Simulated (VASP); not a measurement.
# HfC: X-ray absorption at a core edge

HfC, Fm-3m (no. 225), 54 atoms in the cell. PBE, X-ray absorption, initial state without a core hole; PAW potentials C_GW, Hf_sv_GW (PBE set).

Element with the hole: C; Shell: 1s; Excited electron: none; Cell repeated: 3 × 3 × 3.

## Input

INCAR:
```
SYSTEM = HfC
ALGO = Normal
CH_AMPLIFICATION = 540.0
CH_LSPEC = .TRUE.
CH_NEDOS = 2000
CH_SIGMA = 0.3
CLL = 0
CLN = 1
CLNT = 1
CLZ = 1
EDIFF = 1E-5
ENCUT = 450
GGA = PE
ICORELEVEL = 1
ISMEAR = 0
LASPH = .TRUE.
LCHARG = .FALSE.
LREAL = Auto
LWAVE = .FALSE.
NBANDS = 570
NELM = 120
PREC = Normal
SIGMA = 0.1
```

KPOINTS:
```
k-points
0
Gamma
  2 2 2
```

POSCAR:
```
HfC
1.0
    0.0000000000      6.9750000000      6.9750000000
    6.9750000000      0.0000000000      6.9750000000
    6.9750000000      6.9750000000      0.0000000000
C C Hf
1 26 27
Direct
    0.0000000000      0.0000000000      0.0000000000
    0.0000000000      0.0000000000      0.3333333333
    0.0000000000      0.0000000000      0.6666666667
    0.0000000000      0.3333333333      0.0000000000
    0.0000000000      0.3333333333      0.3333333333
    0.0000000000      0.3333333333      0.6666666667
    0.0000000000      0.6666666667      0.0000000000
    0.0000000000      0.6666666667      0.3333333333
    0.0000000000      0.6666666667      0.6666666667
    0.3333333333      0.0000000000      0.0000000000
    0.3333333333      0.0000000000      0.3333333333
    0.3333333333      0.0000000000      0.6666666667
    0.3333333333      0.3333333333      0.0000000000
    0.3333333333      0.3333333333      0.3333333333
    0.3333333333      0.3333333333      0.6666666667
    0.3333333333      0.6666666667      0.0000000000
    0.3333333333      0.6666666667      0.3333333333
    0.3333333333      0.6666666667      0.6666666667
    0.6666666667      0.0000000000      0.0000000000
    0.6666666667      0.0000000000      0.3333333333
    0.6666666667      0.0000000000      0.6666666667
    0.6666666667      0.3333333333      0.0000000000
    0.6666666667      0.3333333333      0.3333333333
    0.6666666667      0.3333333333      0.6666666667
    0.6666666667      0.6666666667      0.0000000000
    0.6666666667      0.6666666667      0.3333333333
    0.6666666667      0.6666666667      0.6666666667
    0.1666666667      0.1666666667      0.1666666667
    0.1666666667      0.1666666667      0.5000000000
    0.1666666667      0.1666666667      0.8333333333
    0.1666666667      0.5000000000      0.1666666667
    0.1666666667      0.5000000000      0.5000000000
    0.1666666667      0.5000000000      0.8333333333
    0.1666666667      0.8333333333      0.1666666667
    0.1666666667      0.8333333333      0.5000000000
    0.1666666667      0.8333333333      0.8333333333
    0.5000000000      0.1666666667      0.1666666667
    0.5000000000      0.1666666667      0.5000000000
    0.5000000000      0.1666666667      0.8333333333
    0.5000000000      0.5000000000      0.1666666667
    0.5000000000      0.5000000000      0.5000000000
    0.5000000000      0.5000000000      0.8333333333
    0.5000000000      0.8333333333      0.1666666667
    0.5000000000      0.8333333333      0.5000000000
    0.5000000000      0.8333333333      0.8333333333
    0.8333333333      0.1666666667      0.1666666667
    0.8333333333      0.1666666667      0.5000000000
    0.8333333333      0.1666666667      0.8333333333
    0.8333333333      0.5000000000      0.1666666667
    0.8333333333      0.5000000000      0.5000000000
    0.8333333333      0.5000000000      0.8333333333
    0.8333333333      0.8333333333      0.1666666667
    0.8333333333      0.8333333333      0.5000000000
    0.8333333333      0.8333333333      0.8333333333
```

Commands:
```
cat potpaw_PBE.64/C_GW/POTCAR potpaw_PBE.64/C_GW/POTCAR potpaw_PBE.64/Hf_sv_GW/POTCAR > POTCAR
mpirun -np 4 vasp_std > vasp.out
```

## Result

- Onset on the program's own scale (eV): 283.3
- Main peak above the onset (eV): 11.7

Peaks of the broadened spectrum:

| Above the onset (eV) | Height relative to the largest peak |
|---|---|
| 3.3 | 0.41 |
| 5.4 | 0.58 |
| 8.8 | 0.61 |
| 11.7 | 1.00 |
| 16.4 | 0.36 |

Spectrum, largest value 1:

| Energy from the onset (eV) | Intensity |
|---|---|
| -3 | 0.00 |
| -2 | 0.01 |
| -1 | 0.09 |
| 0 | 0.20 |
| 1 | 0.24 |
| 2 | 0.27 |
| 3 | 0.39 |
| 4 | 0.35 |
| 5 | 0.53 |
| 6 | 0.47 |
| 7 | 0.28 |
| 8 | 0.45 |
| 9 | 0.59 |
| 10 | 0.49 |
| 11 | 0.94 |
| 12 | 0.99 |
| 13 | 0.80 |
| 14 | 0.54 |
| 15 | 0.33 |
| 16 | 0.34 |
| 17 | 0.31 |
| 18 | 0.10 |
| 19 | 0.05 |
| 20 | 0.14 |

The onset is where the spectrum, broadened by 0.6 eV, first reaches half the height of its first peak; its absolute energy rests on the level of a frozen core, so only differences between like runs count.

VASP 6.6.1 took 687 s on 4 cores (Intel Xeon Platinum 8488C (Sapphire Rapids)), a shared host.
